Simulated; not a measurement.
Wires are cut from relaxed bulk FeCo (Pm-3m, 11.51 Å³/atom, gap on the mesh 0.00 eV); atoms and period are relaxed, and energies count from that bulk.

Method: DFT PBE, scalar-relativistic, plane waves, PAW.

Cutoff 420 eV, Gaussian smearing of 0.05 eV, energies at zero smearing, symmetry of each start kept, collinear spin where a moment is listed.

| start | atoms | k mesh | excess energy (eV per host atom) | line energy (eV/Å) | period (Å) | gap on the mesh (eV) | size of the moment (μB per cell) |
| --- | --- | --- | --- | --- | --- | --- | --- |
| [110] wire, 14 host atoms a period | 14 | 1×1×14 | 1.069 | 3.858 | 3.880 | 0 | 32.98 |
| [110] wire, 16 host atoms a period* | 16 | 1×1×14 | 0.852 | 5.154 | 2.644 | 0 | 37.68 |

* ends far from its start.

Only parallel moments were tried here.

Each run keeps its start's symmetry and one magnetic start, so lower states can exist.

Cost: 2 runs of about 67 core-minutes in all, on AMD EPYC 9R45 (Zen 5) (shared hosts).